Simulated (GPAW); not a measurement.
# SiO2 (P6_422) in GPAW: second-harmonic response with LDA

Aim: the second-harmonic response of SiO2 with LDA.

Everything below comes from runs of GPAW 26.7.0. Logs are shortened: lines on timing, memory, paths and dates and some standing lists are left out, and cuts for length are marked. The log counts tension as positive stress, the text compression.

**1. The structure**

The structure is hexagonal, space group P6_422 (No. 181). Conventional cell: a = 5.061 Å, b = 5.061 Å, c = 5.541 Å, α = 90.00°, β = 90.00°, γ = 120.00°. Si (site symmetry 222) has 4 O at 1.61 Å as nearest neighbours. O (site symmetry 2) has 2 Si at 1.61 Å as nearest neighbours.

The cell comes from a database or a generator and needn't be the stable form of this composition.

**2. Second-harmonic response, LDA**

run.py reads:

```python
import numpy as np
from ase.dft.bandgap import bandgap
from ase.io import read, write
from gpaw import GPAW, PW
from gpaw.nlopt.matrixel import make_nlodata
from gpaw.nlopt.shg import get_shg
from gpaw.nlopt.shift import get_shift

atoms = read('SiO2.xyz')

calc = GPAW(mode=PW(550),
            xc='LDA',
            kpts={'size': (5, 5, 4), 'gamma': True},
            occupations={'name': 'fermi-dirac', 'width': 0.001},
            nbands=43,
            convergence={'density': 1e-06},
            maxiter=150,
            txt='gpaw.txt')
atoms.calc = calc
energy = atoms.get_potential_energy()
calc.write('gs.gpw')
write('result.traj', atoms)
print(f'Energy: {energy:.6f} eV')
print('Fermi level:', round(calc.get_fermi_level(), 4), 'eV')
print(f'Gap: {bandgap(calc)[0]:.4f} eV, direct: {bandgap(calc, direct=True)[0]:.4f} eV')

dense = calc.fixed_density(kpts={'size': (4, 4, 4), 'gamma': True},
                           nbands=102, convergence={'bands': 96, 'eigenstates': 1e-7},
                           symmetry={'point_group': False}, txt='dense.txt')
dense.write('dense.gpw', mode='all')

nlodata = make_nlodata('dense.gpw', nf=96)
freqs = np.linspace(0, 10, 201)
shg, shift = [freqs], [freqs]
for pol in ['xyz']:
    chi = get_shg(nlodata, freqs=freqs, eta=0.05, pol=pol, gauge='lg', out_name=f'shg_{pol}.npy')[1] * 1e12  # pm/V
    sigma = get_shift(nlodata, freqs=freqs, eta=0.05, pol=pol, out_name=f'shift_{pol}.npy')[1] * 1e6  # uA/V^2
    shg += [chi.real, chi.imag]
    shift += [sigma.real]
    print(f'chi(2) {pol} at zero frequency: {chi[0].real:.3f} pm/V')
np.savetxt('shg.dat', np.array(shg).T, fmt='%.3f')
np.savetxt('shift.dat', np.array(shift).T, fmt='%.3f')
```

SiO2.xyz reads:

```xyz
9
Lattice="5.0605222284 0.0000000000 0.0000000000 -2.5302611142 4.3825408062 0.0000000000 0.0000000000 0.0000000000 5.5413533100" Properties=species:S:1:pos:R:3 pbc="T T T"
Si     2.5302611142      0.0000000000      0.0000000000
Si     1.2651305571      2.1912704031      3.6942355402
Si    -1.2651305571      2.1912704031      1.8471177698
O     -0.9467829464      3.4683192598      0.9235588852
O      0.0000000000      1.8284430928      2.7706766550
O      1.5834781678      0.9142215464      4.6177944248
O      3.4770440606      0.9142215464      0.9235588852
O      2.5302611142      2.5540977134      2.7706766550
O      0.9467829464      3.4683192598      4.6177944248
```

Potentials or basis: the program's PAW data sets (release 1.2.1) made for this functional, pw.

The run is started by

```
$ OMP_NUM_THREADS=1 python run.py
```

gpaw.txt:

```text
__  _  _
 | _ |_)|_||  |
 |__||  | ||/\| - 26.7.0

Input parameters:
  mode=PW(ecut=550.0),
  convergence={'density': 1e-06},
  kpts=MonkhorstPack(size=(5, 5, 4), gamma=True),
  maxiter=150,
  nbands=43,
  occupations=Occupations(name='fermi-dirac', width=0.001),
  xc=XC(name='LDA')

Diagonalizing LCAO Hamiltonian
Converting LCAO to pw mode

               O

               Oi
           O      O
         Si
          O
                   O

                Si

Atoms  # Å, Bohr magnetons
|   | symbol |         x |        y |        z |    initial magnetic moments |
|---|--------|-----------|----------|----------|-----------------------------|
| 0 |     Si |  2.530261 | 0.000000 | 0.000000 | ( 0.0000,  0.0000,  0.0000) |
| 1 |     Si |  1.265131 | 2.191270 | 3.694236 | ( 0.0000,  0.0000,  0.0000) |
| 2 |     Si | -1.265131 | 2.191270 | 1.847118 | ( 0.0000,  0.0000,  0.0000) |
| 3 |      O | -0.946783 | 3.468319 | 0.923559 | ( 0.0000,  0.0000,  0.0000) |
| 4 |      O |  0.000000 | 1.828443 | 2.770677 | ( 0.0000,  0.0000,  0.0000) |
| 5 |      O |  1.583478 | 0.914222 | 4.617794 | ( 0.0000,  0.0000,  0.0000) |
| 6 |      O |  3.477044 | 0.914222 | 0.923559 | ( 0.0000,  0.0000,  0.0000) |
| 7 |      O |  2.530261 | 2.554098 | 2.770677 | ( 0.0000,  0.0000,  0.0000) |
| 8 |      O |  0.946783 | 3.468319 | 4.617794 | ( 0.0000,  0.0000,  0.0000) |

Unit cell  # Å
| periodic |         x |        y |        z |  lengths |     angles |
|----------|-----------|----------|----------|----------|------------|
|      yes |  5.060522 | 0.000000 | 0.000000 | 5.060522 |  90.000000 |
|      yes | -2.530261 | 4.382541 | 0.000000 | 5.060522 |  90.000000 |
|      yes |  0.000000 | 0.000000 | 5.541353 | 5.541353 | 120.000000 |

Number of symmetries: 4
Symmetry operations  # r_c * U_cc + t_c -> r_c
|   | kind |            matrix            |
|---|------|------------------------------|
| 0 |  E   |  1, 0, 0,  0, 1, 0,  0, 0, 1 |
| 1 |  C2  |  1, 0, 0, -1,-1, 0,  0, 0,-1 |
| 2 |  C2  | -1, 0, 0,  1, 1, 0,  0, 0,-1 |
| 3 |  C2  | -1, 0, 0,  0,-1, 0,  0, 0, 1 |

BZ-sampling:
  Number of BZ points: 100
  Number of IBZ points: 27

  Monkhorst-Pack size: [5, 5, 4]
  Monkhorst-Pack shift: [0.0, 0.0, 0.125]

K-points  # in reciprocal-cell coordinates
|     |                                coordinates |     weight |
|-----|--------------------------------------------|------------|
|   0 | (  0.00000000,   0.00000000,   0.00000000) | 0.01000000 |
|   1 | (  0.00000000,   0.00000000,   0.25000000) | 0.02000000 |
|   2 | (  0.00000000,   0.00000000,   0.50000000) | 0.01000000 |
|   3 | (  0.00000000,   0.20000000,   0.00000000) | 0.02000000 |
|   4 | (  0.00000000,   0.20000000,   0.25000000) | 0.04000000 |
|   5 | (  0.00000000,   0.20000000,   0.50000000) | 0.02000000 |
|   6 | (  0.00000000,   0.40000000,   0.00000000) | 0.02000000 |
|   7 | (  0.00000000,   0.40000000,   0.25000000) | 0.04000000 |
|   8 | (  0.00000000,   0.40000000,   0.50000000) | 0.02000000 |
|   9 | (  0.20000000,   0.00000000,   0.00000000) | 0.04000000 |
| ... |                                            |            |
|  26 | (  0.40000000,   0.40000000,   0.50000000) | 0.04000000 |

Plane wave coefficients: 3633
Cutoff: 550.0 eV

Spin-components: 1 (collinear spins)
Bands:           43
Projectors:      45
Spin-degeneracy: 2
Datatype:        complex128

Parallelization:
  kpt:    1
  domain: 1
  band:   1

Density:
  Valence electrons: 48.0
  Components: 1
  Grid points: [28 28 30]
  Charge: 0.0  # |e|

Potential:
  Grid points: [28 28 30]

species:
  Si:
    name:    Silicon
    Z:       14.0
    valence: 4
    core:    10
    charge:  0.0  # [|e|]
    compensation charges:
      type: gauss
      rc: 0.33  # [Å]
      lmax: 2
    cutoffs:
      filter: 1.86  # [Å]
      core: 2.06  # [Å]
    projectors
    | kind |    occ | energy [eV] | rcut [Å] |
    |------|--------|-------------|----------|
    |   3s |  2.000 |     -10.878 |    1.058 |
    |   3p |  2.000 |      -4.162 |    1.058 |
    |    s |        |      16.334 |    1.058 |
    |    p |        |      23.049 |    1.058 |
    |    d |        |       0.000 |    1.058 |

    Using partial waves for Si as LCAO basis

  O:
    name:    Oxygen
    Z:       8.0
    valence: 6
    core:    2
    charge:  0.0  # [|e|]
    compensation charges:
      type: gauss
      rc: 0.21  # [Å]
      lmax: 2
    cutoffs:
      filter: 1.17  # [Å]
      core: 0.83  # [Å]
    projectors
    | kind |    occ | energy [eV] | rcut [Å] |
    |------|--------|-------------|----------|
    |   2s |  2.000 |     -23.752 |    0.688 |
    |   2p |  4.000 |      -9.195 |    0.598 |
    |    s |        |       3.459 |    0.688 |
    |    p |        |      18.016 |    0.598 |
    |    d |        |       0.000 |    0.619 |

    Using partial waves for O as LCAO basis

Reference energy: -35743.587959  # eV

eigensolver:
  PPCG
  Converge bands: occupied
  niter=2

density mixing:
  MSR1-Mixer
  Pratt-step length: 0.05
  Maximum mixing coefficient: 0.75
  Old densities: 10
  SVD Regularization: 0.005
  Good broyden scale: 1.0
  Trust region scale: 1.0
  Backstep threshold: 4.0
  History deletion threshold: 6.0
  Fourier metric: weight=20.0, sigma=0.015

occupation numbers:
  Fermi-Dirac:
    width: 0.0010  # eV

poisson solver:
  ecut: 4400.0  # eV

xc functional:
  name: None

convergence criteria:
- Maximum integral of absolute [dens]ity change: 1e-06 electrons / valence electron
- Maximum [total energy] change in last 3 cyles: 0.0005 eV / valence electron
- Maximum integral of absolute [eigenst]ate change: 4e-08 eV^2 / valence electron
maximum number of iterations: 150

SCF iterations
|iter     | |      energy | eigst |  dens |
|---------|-|-------------|-------|-------|
|iter:   1| |  -85.744983 | +0.45 |       |
|iter:   2| |  -83.899704 | -1.49 | -0.69 |
|iter:   3| |  -77.269932 | -0.86 | -0.74 |
|iter:   4| |  -77.279738 | -2.85 | -1.39 |
|iter:   5| |  -77.290991c| -3.53 | -1.71 |
|iter:   6| |  -77.291236c| -5.24 | -2.83 |
|iter:   7| |  -77.291263c| -6.43 | -3.34 |
|iter:   8| |  -77.291263c| -7.12 | -3.97 |
|iter:   9| |  -77.291263c| -8.18c| -4.39 |
|iter:  10| |  -77.291263c| -8.67c| -5.18 |
|iter:  11| |  -77.291263c| -9.52c| -5.92 |
|iter:  12| |  -77.291263c|-10.36c| -6.55c|

Converged in 12 steps
Energy contributions relative to reference atoms: (reference = -35743.587959)

Energy contributions:
  Kinetic:          80.048000
  Coulomb:         -72.493229
  Zero:              0.388902
  External:          0.000000
  Xc:              -85.234935
  Entropy:          -0.000000
  Spinorbit:         0.000000
  ----------------------------
  Free energy:     -77.291263
  Extrapolated:    -77.291263

dipole moment: (-5.395558, -9.345387, -11.816454)  # |e|*Ang

Fermi level: 1.667
Eigenvalues  # (at kpt = [0.000, 0.000, 0.000])
| band index |      eig [eV] | occ [0-2] |
|------------|---------------|-----------|
|          0 |       -18.730 |     2.000 |
|        ... |               |           |
|         16 |        -1.283 |     2.000 |
|         17 |        -1.276 |     2.000 |
|         18 |        -1.276 |     2.000 |
|         19 |        -0.536 |     2.000 |
|         20 |        -0.536 |     2.000 |
|         21 |        -0.002 |     2.000 |
[... 8 lines left out ...]
|         30 |        11.329 |     0.000 |
|         31 |        12.364 |     0.000 |
|        ... |               |           |
|         42 |        15.968 |     0.000 |

Gap: 5.477 eV
Transition (v -> c):
  (s=0, k=2, n=23, [0.00, 0.00, 0.50]) -> (s=0, k=0, n=24, [0.00, 0.00, 0.00])
Direct/indirect transitions are different
Direct gap: 5.666 eV
Transition at: (s=0, k=0, n=23, [0.00, 0.00, 0.00])
# Writing to gs.gpw (mode='')
```

It took 15 min on 1 thread of Arm Neoverse V1, shared host; peak memory 0.59 GiB.

What came out:

```
Free energy            : -77.2913 eV
Band gap on the k mesh : 5.48 eV, indirect (least direct gap 5.67 eV)
```

Caveat: independent particles: no local fields, no excitons, no shift of the gap; the long-wavelength limit can be off by a per cent or two. A k mesh can miss the band edges.
